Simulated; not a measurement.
**ZrS: one crystal by all-electron and frozen-core methods**

The same cell of ZrS is computed with all-electron LAPW, PAW with frozen cores and all-electron PAW on datasets made for the crystal, to set the results side by side.

The COD entry's cell or inner coordinates are ideal or old and differ from later refinements, so a difference from it is no clean test against experiment.

Program: an electronic-structure code. Level of theory: DFT PBE, scalar-relativistic. These are calculated values, not measurements.

## Step 1: The starting structure

Symmetry: Fm-3m, No. 225, cubic system. The conventional cell has a = 5.250 Å, b = 5.250 Å, c = 5.250 Å, α = 90.00°, β = 90.00°, γ = 90.00°. Zr (site symmetry m-3m) has 6 S at 2.62 Å as nearest neighbours. S (site symmetry m-3m) is surrounded by 6 Zr at 2.62 Å.

Coordinates:

```cif
data_structure
_symmetry_space_group_name_H-M 'P 1'
_symmetry_Int_Tables_number 1
_cell_length_a 3.7123
_cell_length_b 3.7123
_cell_length_c 3.7123
_cell_angle_alpha 60.000
_cell_angle_beta 60.000
_cell_angle_gamma 60.000
_cell_volume 36.18
loop_
_atom_site_label
_atom_site_type_symbol
_atom_site_fract_x
_atom_site_fract_y
_atom_site_fract_z
_atom_site_occupancy
Zr1 Zr 0.00000 0.00000 0.00000 1
S1 S 0.50000 0.50000 0.50000 1
```

Structure: COD 9008781, as refined from experiment and not relaxed.

Atoms are numbered in the order of the input: Zr1, S2.

## Step 2: All-electron LAPW

Input file input.yaml:

```yaml
crystal:
  lattice:
    - [0.0, 2.625, 2.625]
    - [2.625, 0.0, 2.625]
    - [2.625, 2.625, 0.0]
  atoms:
    - { symbol: Zr, position: [0.0, 0.0, 0.0] }
    - { symbol: S, position: [0.5, 0.5, 0.5] }
kpoints:
  mp_grid: { grid: [9, 9, 9] }
  band_path:
    path:
      - [0.0, 0.0, 0.0]
      - [0.5, 0.0, 0.5]
      - [0.625, 0.25, 0.625]
      - [0.375, 0.375, 0.75]
      - [0.0, 0.0, 0.0]
      - [0.5, 0.5, 0.5]
      - [0.5, 0.25, 0.75]
      - [0.5, 0.0, 0.5]
    npoints: 8
scf:
  occupations: { method: fermi_dirac, width: 0.03 }
hamiltonian:
  xc: pbe
  pseudopotentials: { kind: all_electron, lapw: { basis_error: 0.0005 } }
output:
  forces: true
  stress: true
  eigenvalues: true
  populations: true
  dos: { projected: true, de: 0.2, e_range: [-14, 8] }
```

## Step 3: PAW with frozen cores

input.yaml, as its differences from that of step 2:

```diff
@@ -25,3 +25,3 @@
   xc: pbe
-  pseudopotentials: { kind: all_electron, lapw: { basis_error: 0.0005 } }
+  pseudopotentials: { kind: paw }
 output:
@@ -30,3 +30,5 @@
   eigenvalues: true
+  efg: { contact_densities: true }
   populations: true
+  bader: true
   dos: { projected: true, de: 0.2, e_range: [-14, 8] }
```

## Step 4: All-electron PAW on datasets made for the crystal

input.yaml, as its differences from that of step 3:

```diff
@@ -25,3 +25,3 @@
   xc: pbe
-  pseudopotentials: { kind: paw }
+  pseudopotentials: { kind: all_electron, datasets: crystal }
 output:
@@ -31,4 +31 @@
   efg: { contact_densities: true }
-  populations: true
-  bader: true
-  dos: { projected: true, de: 0.2, e_range: [-14, 8] }
```

(Steps that only read results are left out.)

**Question.** What will these runs give? Wanted: pressure; gap; Bader charges.

**Answer**, as computed:

| quantity | value |
| --- | --- |
| pressure | LAPW -1.66, PAW -1.69, crystal datasets -1.65 GPa |
| gap (LAPW) | none |
| Bader charges (PAW) | Zr1 +1.59, S2 -1.59 e |

What this shows: At this geometry the cell is under tension of 1.7 GPa, so it would shrink if let go. There is no gap at this level; the crystal is a metal here. Within 0.3 eV of the Fermi level the largest projected share is Zr 4d (89 %). The projection holds only the free atom's occupied shells (Zr 5s, Zr 4d, S 3s, S 3p in this range). In pressure, PAW differs from LAPW by -0.04 GPa.

Run times: 3 timed runs behind this (inputs of 2 atoms) took 7.5 to 11 s of wall time each, on one thread (processor not recorded). The program was a development build.
